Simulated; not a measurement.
The system is LiCl.

```
Cl Li
1.0
     0.00000    2.56477    2.56477
     2.56477    0.00000    2.56477
     2.56477    2.56477    0.00000
Cl Li
1 1
Cartesian
  2.5648 2.5648 2.5648
  0.0000 0.0000 0.0000
```

Base run:

| Property | Result |
| --- | --- |
| Program | unnamed code |
| Functional | PBEsol |
| Potentials or basis | all-electron LAPW, scalar-relativistic |
| Cutoff | 160 eV |
| Density cutoff | 642 eV |
| Basis error allowed | 0.001 eV/atom |
| k mesh | 9 × 9 × 9 |
| Occupations | fermi-dirac, width 0.05 eV |
| Spin | no spin polarisation |

Its results: band gap on the k mesh 6.12 eV, direct; pressure -1.3 GPa.

**Question.** After a change of settings the same cell gave: band gap on the k mesh 6.22 eV, direct; pressure -1.2 GPa. Which change was it?
A. potentials or basis from all-electron LAPW, scalar-relativistic to all-electron LAPW, non-relativistic
B. functional from PBEsol to BLYP
C. functional from PBEsol to r2SCAN
D. functional from PBEsol to LDA; occupations from fermi-dirac, width 0.05 eV to gaussian, width 0.1 eV

**Answer.** A.

Not every run made on this cell is shown here.

Timing: 8 timed runs behind this (inputs of 2 atoms) took 0.81 to 9.6 s of wall time each (median 3.3 s), on 1 to 2 threads of various Arm Neoverse and Intel Xeon processors. The hosts were shared with other jobs. The program was a development build.
